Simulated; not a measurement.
## Mg₃ZnO₄: short molecular dynamics at 1200 K

Theory: DFT PBEsol, scalar-relativistic, plane waves, PAW. Settings: plane waves to 420 eV, k-mesh 2×2×2 (shifted by 0.5, 0.5, 0.5 steps), Fermi–Dirac smearing 0.1 eV. The mesh is coarse. No spin polarisation.

16 atoms, starting at 1.04 times the perfect crystal's volume (space group Cmmm, the cell as given, not relaxed at this level); constant energy, velocities drawn at 1200 K, fixed cell; 82 steps of 2 fs. The run is short and not equilibrated.

First frame:

```
Mg Zn O
1.0
    -6.12557    0.00000    0.00000
    -3.06278    4.33299    3.06792
    -3.06278    4.33299   -3.06792
Mg Zn O
6 2 8
Cartesian
  -6.1256 4.3330 0.0000
  -3.0628 0.0000 0.0000
  -4.5942 2.1665 -1.5340
  -4.5942 2.1665 1.5340
  -1.5314 2.1665 1.5340
  -1.5314 2.1665 -1.5340
  -3.0628 4.3330 0.0000
  0.0000 0.0000 0.0000
  -6.1256 6.4719 0.0000
  -3.0628 2.1390 0.0000
  -4.6305 4.3330 1.5340
  -4.6305 4.3330 -1.5340
  -7.6207 4.3330 1.5340
  -7.6207 4.3330 -1.5340
  -6.1256 2.1940 0.0000
  -9.1883 6.5270 0.0000
```

```yaml
Mean_temperature_over_the_second_half: 593 K
Mean_pressure_over_the_second_half_kinetic_part_included: -5.7 GPa
Mean_potential_energy_above_the_perfect_crystal_as_given_at_volume_ratio_1;_besides_heat_the_difference_comes_from_the_volume_4_%_larger_and_the_crystal's_own_forces_of_up_to_0.16_eV/Å_and_pressure_of_-5.5_GPa;_its_own_run_had_another_smearing_without_effect_beside_its_gap: 94 meV/atom
Drift_of_the_conserved_energy_over_the_run: 0.27 meV/atom
Mean-square_drift_of_Mg_from_first_to_last_step_mean_shift_of_all_atoms_removed: 0.02 Å²
Mean-square_drift_of_O_from_first_to_last_step_mean_shift_of_all_atoms_removed: 0.03 Å²
Mean-square_drift_of_Zn_from_first_to_last_step_mean_shift_of_all_atoms_removed: 0.01 Å²
```

Pair distribution functions g(r), second half of the run, up to half the cell's height:

| r (Å) | Mg-O | O-Zn |
| --- | --- | --- |
| 1.75 | 0.0 | 0.0 |
| 1.85 | 0.1 | 0.0 |
| 1.95 | 1.8 | 1.5 |
| 2.05 | 5.2 | 5.0 |
| 2.15 | 7.0 | 7.1 |
| 2.25 | 4.4 | 3.1 |
| 2.35 | 1.8 | 2.3 |
| 2.45 | 0.4 | 0.6 |

Along the run (potential energy from its first value; pressure with the kinetic part):

```tsv
t (fs)	T (K)	ΔE_pot (meV/atom)	P (GPa)
0.0	1200	0.0	-9.0
6.0	1045	18.9	-8.3
12.0	675	63.9	-6.8
18.0	356	102.9	-5.3
24.0	269	113.4	-4.4
30.0	375	100.3	-4.4
36.0	506	84.4	-4.9
42.0	569	76.8	-5.6
48.0	594	73.8	-6.1
54.0	641	68.1	-6.2
60.0	725	57.9	-6.1
66.0	790	49.9	-5.9
72.0	753	54.4	-5.7
78.0	600	73.0	-5.3
84.0	438	92.7	-5.0
90.0	379	99.9	-4.6
96.0	419	94.9	-4.4
102.0	474	88.3	-4.1
108.0	500	85.2	-4.3
114.0	532	81.2	-4.9
120.0	607	72.2	-5.9
126.0	712	59.5	-6.9
132.0	807	47.9	-7.6
138.0	844	43.3	-7.6
144.0	787	50.2	-7.1
150.0	654	66.5	-6.3
156.0	555	78.5	-5.5
162.0	585	74.9	-5.3
```

Cost: 1 run of about 9.8 core-minutes (earlier runs that led there not counted), on Arm Neoverse N1 (shared hosts).